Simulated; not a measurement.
## Fixed-spin-moment curve of FeN

The cell (4 atoms) is FeN in the coordinates of a database entry, unrelaxed (space group P6_3/mmc). Forces or pressure are large there, so the entry is far from the computed equilibrium and may be faulty or of a sample under other conditions. Source: COD entry 1524693, which need not be the ambient phase.

```
N Fe
1.0
     2.75700    0.00000    0.00000
    -1.37850    2.38763    0.00000
     0.00000    0.00000    4.42800
N Fe
2 2
Cartesian
  0.0000 1.5918 1.1070
  1.3785 0.7959 3.3210
  0.0000 0.0000 0.0000
  0.0000 0.0000 2.2140
```

Numbers behind element symbols give the atom's place in this list.

Computed with DFT, r2SCAN, PAW, plane waves, scalar-relativistic.

```yaml
plane_wave_cutoff: 500 eV
k_point_mesh: 8×8×5 (Γ-centred)
occupations: Fermi–Dirac smearing, 0.1 eV
valence_electrons: 42
```

Site moments are integrals over atomic spheres and don't add up to the total.

r2SCAN tends to overstate moments and magnetic energies in itinerant metals.

For a metal this mesh leaves errors of several meV/atom.

The total moment of the cell is held fixed (separate Fermi levels for the two spins), shared at the start among the Fe atoms with one sign; no search for lower states follows. F is the free energy per cell, and F(lowest) that of the lowest run, the runs with a free moment included. A row is the solution that its start led to, not a proven minimum at that M. The run at M = 0 starts without moments and gives the spin-unpolarised solution; a state with cancelling moments wasn't tried, and may lie lower. The program warns that the SCF threshold is loose for stress, so pressures can be off by 0.1 GPa or more.

The run at M = 2.40 μB took 5.6 s on 2 threads of Arm Neoverse V2, on a shared host, peak memory 0.41 GiB.

```json
{"fixed M (μB/cell)": "0.00", "F − F(lowest) (meV/cell)": "173", "moments of Fe3 Fe4 (μB)": "0.00 0.00", "pressure (GPa)": "31.6"}
{"fixed M (μB/cell)": "0.60", "F − F(lowest) (meV/cell)": "151", "moments of Fe3 Fe4 (μB)": "0.24 0.24", "pressure (GPa)": "32.1"}
{"fixed M (μB/cell)": "1.20", "F − F(lowest) (meV/cell)": "88", "moments of Fe3 Fe4 (μB)": "0.50 0.50", "pressure (GPa)": "33.6"}
{"fixed M (μB/cell)": "1.80", "F − F(lowest) (meV/cell)": "14", "moments of Fe3 Fe4 (μB)": "0.78 0.78", "pressure (GPa)": "35.7"}
{"fixed M (μB/cell)": "2.40", "F − F(lowest) (meV/cell)": "1", "moments of Fe3 Fe4 (μB)": "1.08 1.08", "pressure (GPa)": "38.7"}
{"fixed M (μB/cell)": "3.00", "F − F(lowest) (meV/cell)": "17", "moments of Fe3 Fe4 (μB)": "1.37 1.37", "pressure (GPa)": "42.5"}
{"fixed M (μB/cell)": "3.60", "F − F(lowest) (meV/cell)": "63", "moments of Fe3 Fe4 (μB)": "1.64 1.64", "pressure (GPa)": "47.2"}
{"fixed M (μB/cell)": "4.20", "F − F(lowest) (meV/cell)": "199", "moments of Fe3 Fe4 (μB)": "1.89 1.89", "pressure (GPa)": "53.9"}
{"fixed M (μB/cell)": "4.80", "F − F(lowest) (meV/cell)": "408", "moments of Fe3 Fe4 (μB)": "2.13 2.13", "pressure (GPa)": "62.2"}
```

The lowest fixed-moment run is the one at M = 2.40 μB (1 meV). With the constraint released: “parallel moments, free total moment [Fe3 4.00, Fe4 4.00 μB]” ends at 2.22 μB, 0 meV; “parallel moments scaled by 0.1, free total moment [Fe3 0.40, Fe4 0.40 μB]” ends at 2.22 μB, 0 meV. No free run was started from opposed moments.
